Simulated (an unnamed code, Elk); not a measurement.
**Density of states of Zr**

```cif
data_structure
_symmetry_space_group_name_H-M 'P 1'
_symmetry_Int_Tables_number 1
_cell_length_a 3.1891
_cell_length_b 3.1891
_cell_length_c 3.1891
_cell_angle_alpha 60.000
_cell_angle_beta 60.000
_cell_angle_gamma 60.000
_cell_volume 22.93
loop_
_atom_site_label
_atom_site_type_symbol
_atom_site_fract_x
_atom_site_fract_y
_atom_site_fract_z
_atom_site_occupancy
Zr1 Zr 0.00000 0.00000 0.00000 1
```

The runs use the primitive cell with vectors (0.000, 2.255, 2.255), (2.255, 0.000, 2.255), (2.255, 2.255, 0.000) Å, to which the k mesh refers.

Conventional cell: a = 4.510 Å, b = 4.510 Å, c = 4.510 Å, α = 90.00°, β = 90.00°, γ = 90.00°. Around Zr (atom 1) lie 12 Zr at 3.19 Å.

The cell is COD entry 1534901, as deposited and not checked against the literature; nothing was relaxed.

These are results of DFT, PBE, all-electron APW+lo, Dirac cores, scalar-relativistic bands (Elk 11.2.3 with local patches), not measurements.

Settings: a Γ-centred 11×11×11 k mesh, Fermi–Dirac smearing of 0.0544 eV, R·Kmax = 8 on the mean sphere radius, lmax = 10, no spin polarisation; the unnamed code's LAPW agrees with Elk's plain run of this crystal in finding no gap (where the two part, Elk's levels and gaps are left out).

States per eV and cell, averaged over 0.4 eV, from -5.5 to 6.6 eV, with energies (bin centres) from the Fermi level; empty bins are left out. The partial columns, the largest 4 alone, are parts inside the muffin-tin spheres by angular momentum, or the part between the spheres (interstitial), summed over atoms of an element.

```tsv
E (eV)	total	Zr d	interstitial	Zr p	Zr s
-5.4	0.02	0.00	0.01	0.00	0.01
-5.0	0.06	0.00	0.04	0.00	0.02
-4.7	0.09	0.00	0.06	0.00	0.03
-4.3	0.13	0.00	0.08	0.01	0.04
-3.9	0.18	0.01	0.11	0.01	0.05
-3.5	0.24	0.02	0.15	0.01	0.06
-3.1	0.44	0.08	0.25	0.02	0.09
-2.7	0.93	0.27	0.49	0.04	0.12
-2.3	1.17	0.42	0.59	0.05	0.12
-2.0	1.36	0.59	0.63	0.05	0.08
-1.6	1.22	0.60	0.53	0.05	0.04
-1.2	1.10	0.57	0.45	0.06	0.01
-0.8	1.30	0.66	0.55	0.08	0.01
-0.4	1.11	0.57	0.46	0.07	0.00
0.0	1.47	0.75	0.59	0.11	0.01
0.4	1.71	0.89	0.66	0.13	0.02
0.7	1.50	0.82	0.55	0.10	0.02
1.1	1.33	0.81	0.43	0.07	0.01
1.5	1.25	0.84	0.35	0.04	0.01
1.9	1.04	0.71	0.28	0.03	0.00
2.3	1.02	0.71	0.26	0.03	0.00
2.7	1.23	0.88	0.29	0.03	0.01
3.1	1.02	0.76	0.22	0.02	0.01
3.4	0.84	0.65	0.16	0.02	0.00
3.8	0.89	0.70	0.15	0.02	0.00
4.2	0.94	0.77	0.15	0.02	0.00
4.6	1.16	0.97	0.16	0.02	0.00
5.0	1.51	1.29	0.18	0.02	0.01
5.4	1.24	1.08	0.14	0.02	0.01
5.8	0.77	0.64	0.09	0.02	0.01
6.1	0.52	0.39	0.09	0.03	0.01
6.5	0.54	0.37	0.11	0.04	0.02
```

Problem. Which of the resolved shells contributes most within 0.3 eV of the Fermi level?

Solution. Zr d, with 51 % of all states there; Zr p follows with 7 %.

Problem. Where is the centre of the filled Zr d states between -15 eV and the top of the filled states?

Solution. -1.36 eV from the Fermi level.

Wall time: unnamed code, 7.2 s, on one thread (processor not recorded). The unnamed code was a development build.
